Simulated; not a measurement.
## FeGe: the effect of target pressure

Crystal: FeGe.

```
Ge Fe
1.0
     4.99760    0.00000    0.00000
    -2.49880    4.32805    0.00000
     0.00000    0.00000    4.11576
Ge Fe
3 3
Cartesian
  2.4988 1.4427 2.0579
  0.0000 2.8854 2.0579
  0.0000 0.0000 0.0000
  -1.2494 2.1640 0.0000
  1.2494 2.1640 0.0000
  2.4988 0.0000 0.0000
```

The cell is a database's computed one.

Alike in all runs:

* Program: an electronic-structure code
* Task: relaxation of cell and atoms
* Functional: PBEsol
* Potentials or basis: built-in PAW
* Cutoff: 420 eV (not typed: the program's choice for these potentials)
* k mesh: 6 × 6 × 7
* Occupations: fermi-dirac, width 0.05 eV
* Spin: collinear spin, ferromagnetic start
* Starting moments: [0.0, 0.0, 0.0, 3.0, 3.0, 3.0] μB

Each run relaxes the cell or the atoms first.

Problem. One run gave: relaxed volume 13.79 Å³/atom; moment 3.91 μB. Which target pressure did it use?
A. 5 GPa
B. 20 GPa
C. 0 GPa
D. 30 GPa
E. 2 GPa

Solution. C.

```tsv
target pressure	relaxed volume (Å³/atom)	moment (μB)
0 GPa	13.79	3.91
2 GPa	13.63	3.85
5 GPa	13.41	3.74
10 GPa	13.07	3.54
20 GPa	12.52	3.21
30 GPa	12.08	3.14
```

Caveats: the plane-wave basis is chosen anew once the cell has moved, so the energies of steps on either side of that aren't comparable; the PAW data sets come from PBE, with cores solved anew for the run's functional, which leaves a small shift of forces and pressure; the volume moved by over 15 % (some runs).

Timing: 6 timed runs behind this (PBEsol cell relaxation; inputs of 6 atoms) took 77 to 94 s of wall time each (median 84 s), on 2 threads of Arm Neoverse V1. Launch command: `dft run input.yaml --threads 2 --pin off --max-ram 5632MiB --backend cpu --events-out ev --progress --plain --runs-dir out`. The hosts were shared, so the times are rough. The program was a development build.
